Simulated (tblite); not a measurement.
# GFN1-xTB (tblite) on SnS: a test of settings

Aim: start from a run with usual settings and see what each changed setting does to the results.

Method: GFN1-xTB (tblite), atoms fixed, no spin polarisation, in tblite 0.8.0.

### Step 1. The starting structure

It takes space group Fm-3m (No. 225, cubic). The conventional cell has a = 5.777 Å, b = 5.777 Å, c = 5.777 Å, α = 90.00°, β = 90.00°, γ = 90.00°. Sn (site symmetry m-3m) is surrounded by 6 S at 2.89 Å. Around S (site symmetry m-3m) lie 6 Sn at 2.89 Å.

Structure file:

```xyz
2
Lattice="0.0000 2.8884 2.8884 2.8884 0.0000 2.8884 2.8884 2.8884 0.0000" Properties=species:S:1:pos:R:3 pbc="T T T"
Sn    2.8884    2.8884    2.8884
S     0.0000    0.0000    0.0000
```

### Step 2. The reference run

File run.py:

```python
import json
from ase import Atoms
from ase.build import make_supercell
from ase.units import Bohr, GPa, Hartree
from tblite.interface import Calculator

atoms = Atoms(['Sn', 'S'],
              cell=[[0.0, 2.88842834, 2.88842834], [2.88842834, 0.0, 2.88842834], [2.88842834, 2.88842834, 0.0]],
              scaled_positions=[[0.5, 0.5, 0.5], [0.0, 0.0, 0.0]],
              pbc=True)
cluster = make_supercell(atoms, [[-2, 2, 2], [2, -2, 2], [2, 2, -2]])
calc = Calculator('GFN1-xTB', cluster.numbers, cluster.positions / Bohr, lattice=cluster.cell[:] / Bohr, periodic=cluster.pbc)
calc.set('temperature', 0.02 / Hartree)
calc.set('max-iter', 150)
res = calc.singlepoint()
levels = res.get('orbital-energies') * Hartree
nv = round(res.get('orbital-occupations').sum() / 2)
cells = len(cluster) // len(atoms)
out = {'energy_per_cell': res.get('energy') * Hartree / cells, 'homo': levels[nv - 1], 'lumo': levels[nv],
       'stress': (-res.get('virial') * Hartree / cluster.get_volume() / GPa).tolist(), 'charges': res.get('charges')[:len(atoms)].tolist(), 'electrons': 2 * nv / cells}
json.dump(out, open('results.json', 'w'))
for key, value in out.items():
    print(key, value)
```

Command:

```
$ python run.py
```

Standard output:

```text
------------------------------------------------------------
  cycle        total energy    energy error   density error
------------------------------------------------------------
      1     -200.6838561779  -2.0018888E+02   6.1909025E-01
      2     -202.3106403224  -1.6267841E+00   1.9443090E-01
      3     -202.6141193607  -3.0347904E-01   1.3540316E-01
      4     -202.6313462844  -1.7226924E-02   7.9778471E-03
      5     -202.6313694829  -2.3198439E-05   8.4702429E-04
      6     -202.6313700944  -6.1157581E-07   1.0578294E-04
      7     -202.6313700856   8.8116110E-09   4.7439889E-05
      8     -202.6313702569  -1.7124165E-07   1.0907072E-06
------------------------------------------------------------

 total:                                   1.736 sec
energy_per_cell -172.30876364707078
homo -9.902251692136781
lumo -9.332215381490318
stress [[-14.112428748811771, -2.86423264380516e-15, -1.2084769248199922e-15], [-2.8350429576667465e-15, -14.112428748811748, 6.386326301593647e-16], [-1.202646228953312e-15, 6.908486757552243e-16, -14.112428748811741]]
charges [0.3164825042070804, -0.31648502747097773]
electrons 10.0
```

It took 2.2 s on 1 thread of Arm Neoverse V2, shared host; peak memory 0.14 GiB.

Gap 0.57 eV; pressure -14.1 GPa. The 64 atoms of the cluster fold only a few k-points onto the zone centre, so gap and energy may not be converged in the cluster's size.

### Step 3. Change: mixer-damping = 0.7

Changes to run.py since step 2:

```diff
@@ -14,2 +14,3 @@
 calc.set('max-iter', 150)
+calc.set('mixer-damping', 0.7)
 res = calc.singlepoint()
```

Command:

```
$ python run.py
```

Standard output:

```text
------------------------------------------------------------
  cycle        total energy    energy error   density error
------------------------------------------------------------
      1     -200.6838561779  -2.0018888E+02   6.1909025E-01
      2     -196.4007065031   4.2831497E+00   6.3665587E-01
      3     -202.4255784957  -6.0248720E+00   1.8473180E-01
      4     -202.6304276744  -2.0484918E-01   1.0481085E-02
      5     -202.6313269117  -8.9923736E-04   3.2227227E-03
      6     -202.6313463676  -1.9455901E-05   8.0803590E-04
      7     -202.6313697484  -2.3380783E-05   4.5525172E-04
      8     -202.6313702562  -5.0775870E-07   8.8086224E-06
------------------------------------------------------------

 total:                                   1.736 sec
energy_per_cell -172.30876364647878
homo -9.90224128934746
lumo -9.33220269855469
stress [[-14.112424539232851, -1.2076313852460823e-14, -8.472697283396483e-16], [-1.2174008182930705e-14, -14.112424539232874, -7.814010204818402e-16], [-8.230500425960237e-16, -7.831260164824959e-16, -14.112424539232824]]
charges [0.31648905959901913, -0.3164839210204863]
electrons 10.0
```

Wall time 2.2 s (1 thread of Arm Neoverse V2, shared host); peak memory 0.14 GiB.

Against the reference run the gap moves by 0.00 eV and the energy by 0.0 meV/atom.

### Step 4. Change: accuracy = 10.0

Changes to run.py since step 3:

```diff
@@ -14,3 +14,3 @@
 calc.set('max-iter', 150)
-calc.set('mixer-damping', 0.7)
+calc.set('accuracy', 10.0)
 res = calc.singlepoint()
```

Command:

```
$ python run.py
```

Standard output:

```text
------------------------------------------------------------
  cycle        total energy    energy error   density error
------------------------------------------------------------
      1     -200.6838597410  -2.0018888E+02   6.1909015E-01
      2     -202.3106439776  -1.6267842E+00   1.9443084E-01
      3     -202.6141224632  -3.0347849E-01   1.3540311E-01
      4     -202.6313493398  -1.7226877E-02   7.9778189E-03
      5     -202.6313725369  -2.3197133E-05   8.4701951E-04
      6     -202.6313731485  -6.1156666E-07   1.0578218E-04
------------------------------------------------------------

 total:                                   1.242 sec
energy_per_cell -172.30876610599398
homo -9.902388547672622
lumo -9.332254883390666
stress [[-14.11229805300218, 4.303987304693672e-15, -1.4546141677055377e-14], [4.308351837217057e-15, -14.112298053002142, -7.013589537115917e-15], [-1.4570039826198424e-14, -7.006732838763211e-15, -14.11229805300212]]
charges [0.31649046983851, -0.3164902069581702]
electrons 10.0
```

Run time: 1.7 s. Hardware: 1 thread of Arm Neoverse V2, shared host; peak memory 0.14 GiB.

Against the reference run the gap moves by 0.00 eV and the energy by 0.0 meV/atom.

### Step 5. Change: temperature = 0.001

Changes to run.py since step 4:

```diff
@@ -12,5 +12,4 @@
 calc = Calculator('GFN1-xTB', cluster.numbers, cluster.positions / Bohr, lattice=cluster.cell[:] / Bohr, periodic=cluster.pbc)
-calc.set('temperature', 0.02 / Hartree)
+calc.set('temperature', 0.001 / Hartree)
 calc.set('max-iter', 150)
-calc.set('accuracy', 10.0)
 res = calc.singlepoint()
```

Command:

```
$ python run.py
```

Standard output:

```text
------------------------------------------------------------
  cycle        total energy    energy error   density error
------------------------------------------------------------
      1     -200.6838561779  -2.0018888E+02   6.1909025E-01
      2     -202.3434838004  -1.6596276E+00   1.9341319E-01
      3     -202.6183323805  -2.7484858E-01   1.3047325E-01
      4     -202.6313159658  -1.2983585E-02   5.1119850E-03
      5     -202.6313698822  -5.3916370E-05   5.4894085E-04
      6     -202.6313700966  -2.1439484E-07   5.1889546E-05
      7     -202.6313701657  -6.9168834E-08   3.2536169E-05
      8     -202.6313702493  -8.3543966E-08   2.3012612E-07
------------------------------------------------------------

 total:                                   1.733 sec
energy_per_cell -172.30876364060526
homo -9.902250906850528
lumo -9.332218404620855
stress [[-14.112435508488774, 3.196520640060797e-15, 1.2866332625510365e-15], [3.2014981601594643e-15, -14.1124355084888, 5.676092320301623e-16], [1.2875602275592558e-15, 5.505600923581604e-16, -14.112435508488776]]
charges [0.31648116036860746, -0.31648368768294327]
electrons 10.0
```

Wall time 2.2 s (1 thread of Arm Neoverse V2, shared host); peak memory 0.14 GiB.

Against the reference run the gap moves by 0.00 eV and the energy by 0.0 meV/atom.

### Step 6. Change: max-iter = 2

Changes to run.py since step 5:

```diff
@@ -12,4 +12,4 @@
 calc = Calculator('GFN1-xTB', cluster.numbers, cluster.positions / Bohr, lattice=cluster.cell[:] / Bohr, periodic=cluster.pbc)
-calc.set('temperature', 0.001 / Hartree)
-calc.set('max-iter', 150)
+calc.set('temperature', 0.02 / Hartree)
+calc.set('max-iter', 2)
 res = calc.singlepoint()
```

Command:

```
$ python run.py
```

Standard output:

```text
[... start of the log left out ...]
------------------------------------------------------------
  cycle        total energy    energy error   density error
------------------------------------------------------------
      1     -200.6838561779  -2.0018888E+02   6.1909025E-01
      2     -202.3106403224  -1.6267841E+00   1.9443090E-01
------------------------------------------------------------

 total:                                   1.355 sec
tblite.exceptions.TBLiteRuntimeError: SCF not converged in 2 cycles
```

It took 1.8 s on 1 thread of Arm Neoverse V2, shared host; peak memory 0.14 GiB.

The run did not converge.

### Step 7. Change: cluster = 1x1x1

Changes to run.py since step 6:

```diff
@@ -10,6 +10,6 @@
               pbc=True)
-cluster = make_supercell(atoms, [[-2, 2, 2], [2, -2, 2], [2, 2, -2]])
+cluster = make_supercell(atoms, [[-1, 1, 1], [1, -1, 1], [1, 1, -1]])
 calc = Calculator('GFN1-xTB', cluster.numbers, cluster.positions / Bohr, lattice=cluster.cell[:] / Bohr, periodic=cluster.pbc)
 calc.set('temperature', 0.02 / Hartree)
-calc.set('max-iter', 2)
+calc.set('max-iter', 150)
 res = calc.singlepoint()
```

Command:

```
$ python run.py
```

Standard output:

```text
------------------------------------------------------------
  cycle        total energy    energy error   density error
------------------------------------------------------------
      1     -25.87857301619  -2.5816701E+01   3.3519701E-01
      2     -26.00014519394  -1.2157218E-01   1.1195278E-01
      3     -26.01907757661  -1.8932383E-02   6.7724207E-03
      4     -26.01905772471   1.9851895E-05   4.2702618E-03
      5     -26.01908322093  -2.5496215E-05   4.9325408E-05
      6     -26.01908322122  -2.9692870E-10   2.5971003E-05
      7     -26.01908322135  -1.2163426E-10   1.2064802E-09
------------------------------------------------------------

 total:                                   0.144 sec
energy_per_cell -177.0038293840497
homo -11.697713768293644
lumo -4.263475345034945
stress [[-38.07744378963544, 2.4832586940036655e-14, -8.561818749347629e-14], [2.4870278351589723e-14, -38.07744378963539, 5.350046084549459e-14], [-8.561535719293667e-14, 5.34401446463894e-14, -38.07744378963551]]
charges [0.1840867266173859, -0.1840867266174038]
electrons 10.0
```

Run time: 0.58 s. Hardware: 1 thread of Arm Neoverse V2, shared host; peak memory 0.096 GiB.

Against the reference run the gap moves by +6.86 eV and the energy by -2347.5 meV/atom. One cell at the zone centre alone can't describe the crystal.

### Step 8. What moved

| change | ends | gap (eV) | energy (meV/atom) | pressure (GPa) | time |
| --- | --- | --- | --- | --- | --- |
| none | converged | 0.57 | 0 | -14.1 | 2.2 s |
| mixer-damping = 0.7 | converged | 0.00 | 0.0 | 0.0 | 2.2 s |
| accuracy = 10.0 | converged | 0.00 | 0.0 | 0.0 | 1.7 s |
| temperature = 0.001 | converged | 0.00 | 0.0 | 0.0 | 2.2 s |
| max-iter = 2 | not converged | – | – | – | 1.8 s |
| cluster = 1x1x1 | converged | +6.86 | -2347.5 | -24.0 | 0.58 s |

The first row holds values, the others changes from it. Keys are the program's: temperature in eV (tblite) or K (CP2K), cutoffs in Ry, CUTOFP in Å. Among the numerical settings, cluster = 1x1x1 moves the energy most (-2347.5 meV/atom). 1 of the 5 changes gave no result. The changed runs test settings; they are no properties of the crystal.
